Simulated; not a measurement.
All numbers below come from DFT PBE, scalar-relativistic, plane waves, PAW. All cells share a 420 eV cutoff and Γ-centred k meshes spaced at most about 0.3 Å⁻¹ (about 0.25 or finer for metals, 2π included). Spin is collinear in cells that carry moments; the others ran without spin or lost their moments.

Each guess is relaxed in cell and atoms at zero pressure, on a coarse mesh first where it starts far from rest and then on a converged one. The steps can't lower the symmetry of the start, but it can rise. Energies are static (0 K, no zero-point motion).

Two unrelaxed guesses for Ti2Ga:

A.

```
Ti Ga
1.0
     4.26691    0.00000    0.00000
    -2.13346    3.69525    0.00000
     0.00000    0.00000    5.87251
Ti Ga
4 2
Cartesian
  0.0000 2.4635 3.9247
  0.0000 2.4635 1.9478
  2.1335 1.2317 1.9478
  2.1335 1.2317 3.9247
  0.0000 2.4635 0.0000
  2.1335 1.2317 0.0000
```

B.

```
Ti Ga
1.0
    -2.94727    2.94727    3.23892
     2.94727   -2.94727    3.23892
     2.94727    2.94727   -3.23892
Ti Ga
4 2
Direct
  0.87500 0.62500 0.25000
  0.37500 0.62500 0.75000
  0.37500 0.62500 0.25000
  0.37500 0.12500 0.75000
  0.75000 0.25000 0.50000
  0.00000 0.00000 0.00000
```

Question: Do they relax into the same structure? If not, which is lower?

Answer: No. B ends lower, by 0.87 eV/atom. A: P6/mmm at 15.4 Å³/atom → P6/mmm at 23.6 Å³/atom; B: I4_1/amd at 18.8 Å³/atom → Fd-3m (cubic Laves (C15) type) at 17.2 Å³/atom. Counting all near atoms (those within 1.25 times the shortest distance at each site; a plus sign parts nearer from farther groups), the end of A has Ti 5, Ga 5 and the end of B has Ti 6+6, Ga 16. End of A. Conventional cell: a = 4.552 Å, c = 7.901 Å. Ti is surrounded by 4 Ti at 2.57–2.63 Å and 1 Ga at 2.66 Å; Ga has 3 Ga at 2.63 Å and 2 Ti at 2.66 Å. End of B. Conventional cell: a = 7.448 Å. Ti has 6 Ti at 2.63 Å and 6 Ga at 3.09 Å; around Ga lie 12 Ti at 3.09 Å and 4 Ga at 3.22 Å.

Ends held by symmetry can be saddle points. Neither end is the lowest form computed: that has the Ni2In type, space group P6_3/mmc (No. 194), is reached from a cell as deposited in COD and lies 0.54 eV/atom below the better end. Even the lowest of the cells shown lies +0.13 eV/atom against the elements. Another magnetic order may lie lower. Some types were kept out of the candidates beforehand, so the set may lack a known form.
